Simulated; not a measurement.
Method: DFT r2SCAN, scalar-relativistic, plane waves, PAW.

Structure of Hf3N2:

```yaml
crystal:
  lattice:
    - [1.59227, 0.91930, 7.91415]
    - [-1.59227, 0.91930, 7.91415]
    - [0.00000, -1.83860, 7.91415]
  atoms:
    - { symbol: Hf, position: [0.99918, 0.99918, 0.99918] }
    - { symbol: Hf, position: [0.77687, 0.77687, 0.77687] }
    - { symbol: Hf, position: [0.22275, 0.22275, 0.22275] }
    - { symbol: N, position: [0.38738, 0.38738, 0.38738] }
    - { symbol: N, position: [0.50272, 0.50272, 0.50272] }
```

Plane waves to 500 eV, a k mesh through Γ of 12×12×12 on the computed 5-atom cell and Gaussian smearing (0.10 eV); no spin polarisation.

Levels along Γ–T–H2 | H0–L–Γ–S0 | S2–F–Γ, in eV from the Fermi level, sorted by energy at each point. Points in fractions of the primitive reciprocal vectors: Γ (0.000 0.000 0.000), T (-0.500 -0.500 -0.500), H2 (-0.500 -0.176 -0.824), H0 (-0.176 0.176 -0.500), L (0.000 0.000 -0.500), S0 (0.000 0.338 -0.338), S2 (-0.338 0.000 -0.662), F (-0.500 0.000 -0.500).
```tsv
point	k (1/Å, with 2π)	band 41	band 42	band 43	band 44	band 45	band 46	band 47
Γ	0.000	-4.30	-3.38	0.49	1.29	1.29	1.30	2.31
-	0.057	-4.30	-3.32	0.42	1.29	1.29	1.34	2.29
-	0.113	-4.30	-3.15	0.23	1.28	1.28	1.45	2.25
-	0.170	-4.29	-2.92	-0.01	1.27	1.27	1.54	2.25
-	0.227	-4.28	-2.65	-0.29	1.24	1.24	1.60	2.31
-	0.283	-4.28	-2.37	-0.56	1.22	1.22	1.61	2.30
-	0.340	-4.28	-2.13	-0.80	1.20	1.20	1.61	2.27
T	0.397	-4.27	-2.03	-0.90	1.19	1.19	1.60	2.27
-	0.580	-4.32	-2.08	-0.78	0.38	1.37	1.77	2.11
-	0.763	-4.43	-2.12	-0.68	-0.46	1.17	1.81	2.06
-	0.946	-4.49	-2.05	-1.33	-0.38	0.85	1.30	2.49
-	1.128	-4.45	-1.92	-1.60	-0.39	0.65	1.01	2.77
-	1.311	-4.38	-1.71	-1.44	-0.45	0.19	1.43	3.04
-	1.494	-4.34	-1.44	-1.04	-0.51	0.10	1.82	2.83
H2	1.677	-4.33	-1.32	-0.78	-0.46	0.26	1.60	2.83
H0	1.677	-4.33	-1.32	-0.78	-0.46	0.26	1.60	2.83
-	1.776	-4.34	-1.32	-0.74	-0.46	0.15	1.57	3.07
-	1.875	-4.37	-1.31	-0.85	-0.55	-0.01	1.79	3.30
-	1.974	-4.44	-1.29	-1.21	-0.57	-0.07	2.08	3.43
-	2.073	-4.53	-1.64	-1.24	-0.51	-0.11	2.34	3.45
-	2.172	-4.46	-1.98	-1.21	-0.40	-0.18	2.55	3.41
-	2.271	-4.24	-2.22	-1.21	-0.33	-0.20	2.69	3.36
L	2.370	-4.15	-2.31	-1.21	-0.33	-0.17	2.75	3.33
-	2.534	-4.18	-2.33	-1.40	-0.24	-0.10	2.66	3.24
-	2.698	-4.25	-2.44	-1.58	-0.23	0.17	2.48	2.96
-	2.861	-4.36	-2.60	-1.43	-0.19	0.55	2.22	2.52
-	3.025	-4.49	-2.70	-0.99	0.01	0.99	1.85	2.09
-	3.189	-4.45	-2.87	-0.30	0.39	1.20	1.68	1.75
-	3.353	-4.34	-3.16	0.40	0.83	1.10	1.42	2.01
Γ	3.517	-4.30	-3.38	0.49	1.29	1.29	1.30	2.31
-	3.707	-4.36	-3.11	0.32	0.81	1.00	1.46	1.91
-	3.898	-4.45	-2.78	-0.55	0.26	1.14	1.42	2.14
-	4.088	-4.42	-2.50	-1.20	-0.29	0.82	1.87	2.16
-	4.279	-4.34	-2.14	-1.32	-0.61	0.38	1.88	2.57
-	4.469	-4.33	-1.75	-1.01	-0.62	0.01	1.67	3.24
-	4.659	-4.34	-1.41	-0.77	-0.47	0.00	1.55	3.24
S0	4.850	-4.33	-1.32	-0.77	-0.46	0.26	1.57	2.87
S2	4.850	-4.33	-1.32	-0.77	-0.46	0.26	1.57	2.87
-	4.941	-4.34	-1.37	-0.85	-0.51	0.34	1.65	2.71
-	5.033	-4.37	-1.51	-0.99	-0.55	0.51	1.52	2.85
-	5.124	-4.43	-1.76	-1.12	-0.50	0.77	1.27	3.18
-	5.215	-4.52	-2.07	-1.20	-0.40	1.02	1.07	3.49
-	5.307	-4.46	-2.34	-1.27	-0.28	0.84	1.37	3.57
-	5.398	-4.31	-2.53	-1.33	-0.18	0.73	1.61	3.47
F	5.490	-4.25	-2.60	-1.35	-0.15	0.69	1.71	3.41
-	5.657	-4.26	-2.55	-1.49	-0.12	0.66	1.70	3.30
-	5.824	-4.30	-2.48	-1.71	-0.13	0.71	1.75	3.05
-	5.991	-4.38	-2.53	-1.60	-0.16	0.89	1.96	2.74
-	6.158	-4.49	-2.64	-1.11	-0.01	1.05	1.96	2.27
-	6.325	-4.46	-2.82	-0.37	0.38	1.05	1.77	1.84
-	6.492	-4.35	-3.15	0.38	0.85	1.07	1.42	1.99
Γ	6.659	-4.30	-3.38	0.49	1.29	1.29	1.30	2.31
```

Spin-orbit coupling is left out, which matters for the bands of heavy elements.

A run of the r2SCAN single point behind this (5 atoms in its input) took 3.5 min on one thread of AMD EPYC 9R45 (Zen 5), with a peak memory of 1.8 GiB. Command: `dft run input.yaml --threads 1 --pin off --max-ram 2560MiB --backend cpu --events-out ev --progress --plain --runs-dir out`. The host was shared with other jobs. The program was a development build.
